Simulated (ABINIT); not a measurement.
The system is SbAs.

```
CELL_PARAMETERS angstrom
2.03271 1.17359 3.71659
-2.03271 1.17359 3.71659
0.00000 -2.34718 3.71659
ATOMIC_POSITIONS crystal
Sb 0.77090 0.77090 0.77090
As 0.22910 0.22910 0.22910
```

The cell is a database's computed one.

Base run:

- Program: ABINIT 10.8.3 (patched build)
- Functional: PBEsol
- Potentials or basis: PseudoDojo NC SR PBEsol v0.4 stringent
- Cutoff: 1306 eV
- k mesh: 6 × 6 × 6
- Occupations: fermi-dirac, width 0.05 eV
- Spin: no spin polarisation

Its results: band gap on the k mesh none (metal or under the smearing width); pressure -2.7 GPa; largest force 0.051 eV/Å.

**Question.** The run is repeated on the same cell with these changes: functional from PBEsol to LDA; potentials or basis from PseudoDojo NC SR PBEsol v0.4 stringent to PseudoDojo NC SR LDA v0.4.1 standard; cutoff from 1306 eV to 1088 eV; valence electrons from 46 to 30. What comes out?

**Answer.** Band gap on the k mesh none (metal or under the smearing width); pressure -3.3 GPa; largest force 0.040 eV/Å.

Wall time of the runs with 2 atoms in the input: PBEsol single point, 59 s on 4 MPI ranks of AMD EPYC 7R43 (Zen 3); LDA single point, 99 s on one thread of Intel Xeon Platinum 8488C (Sapphire Rapids). The times give a sense of scale, and aren't a controlled comparison. The hosts were shared with other jobs.
